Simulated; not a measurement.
## TePtSe: the effect of functional

Crystal: TePtSe.

```
Pt Te Se
1.0
     3.90767    0.00000    0.00000
    -1.95383    3.38414    0.00000
     0.00000    0.00000    5.34241
Pt Te Se
1 1 1
Direct
  0.33333 0.66667 0.99249
  0.00000 0.00000 0.25261
  0.66667 0.33333 0.75490
```

The cell comes from a database or a generator and needn't be the stable form of this composition.

Alike in all runs:

| Quantity | Value |
| --- | --- |
| Program | unnamed code |
| Task | band structure |
| Potentials or basis | all-electron LAPW, scalar-relativistic |
| Cutoff | 273 eV (chosen from the basis error) |
| Basis error allowed | 0.002 eV/atom |
| k mesh | 8 × 8 × 5 |
| Occupations | fermi-dirac, width 0.05 eV |
| Spin | no spin polarisation |

Task: One run gave: pressure -2.4 GPa; largest force 0.11 eV/Å. Which functional did it use?
A. r2SCAN
B. LDA
C. PBEsol

Result: C.

```tsv
functional	pressure (GPa)	largest force (eV/Å)
PBEsol	-2.4	0.11
LDA	-4.5	0.23
r2SCAN	0.1	0.02
```

Wall times with 3 atoms in the input: LDA band structure, 36 s; PBEsol band structure, 36 s; r2SCAN band structure, 42 s. They ran on 2 threads of Arm Neoverse V2. This isn't a like-for-like benchmark. The hosts were shared, so the times are rough. The program was a development build.
